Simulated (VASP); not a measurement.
YZn: single point with PBEsol

Crystal: YZn.

```
Y Zn
1.0
     0.00000    2.96299    2.96299
     2.96299    0.00000    2.96299
     2.96299    2.96299    0.00000
Y Zn
1 1
Cartesian
  0.0889 0.0000 0.0889
  2.9630 2.9630 2.9630
```

The cell comes from a database or a generator and needn't be the stable form of this composition.

```
Program                : VASP 6.6.1
Task                   : single point
Functional             : PBEsol
Potentials or basis    : VASP PAW PBE potentials, release 64 (Y_sv, Zn)
Cutoff                 : 520 eV
k mesh                 : 7 × 7 × 7
Occupations            : fermi-dirac, width 0.02 eV
Spin                   : no spin polarisation
Dipole correction      : no
Further INCAR settings : ALGO = Normal; EDIFF = 1e-07; NBANDS = 18
```

```yaml
Pressure: -2.4 GPa
Largest_force: 0.360 eV/Å
Band_gap_on_the_k_mesh: none (metal or under the smearing width)
```

Forces in eV/Å, atoms in the order of the input:
```
Y   -0.255  0.000 -0.255
Zn   0.255  0.000  0.255
```

Stress tensor (GPa, compression positive):
```
-2.19  0.00 -0.14
 0.00 -2.70  0.00
-0.14  0.00 -2.19
```

Levels at points of the mesh, in eV from the Fermi level:
| k point | band 7 | band 8 | band 9 | band 10 | band 11 | band 12 | band 13 | band 14 | band 15 | band 16 |
| --- | --- | --- | --- | --- | --- | --- | --- | --- | --- | --- |
| (0.00, 0.00, 0.00) | -7.14 | -7.14 | -7.13 | -6.47 | 1.59 | 1.59 | 1.63 | 2.57 | 2.61 | 4.98 |

Run time: 96 s on 1 thread of AMD EPYC 7R43 64-Core Processor (Zen 3) (shared host), peak memory 0.2 GiB.

Caveat: the PAW data sets were made with another functional, which shifts forces and pressure a little.
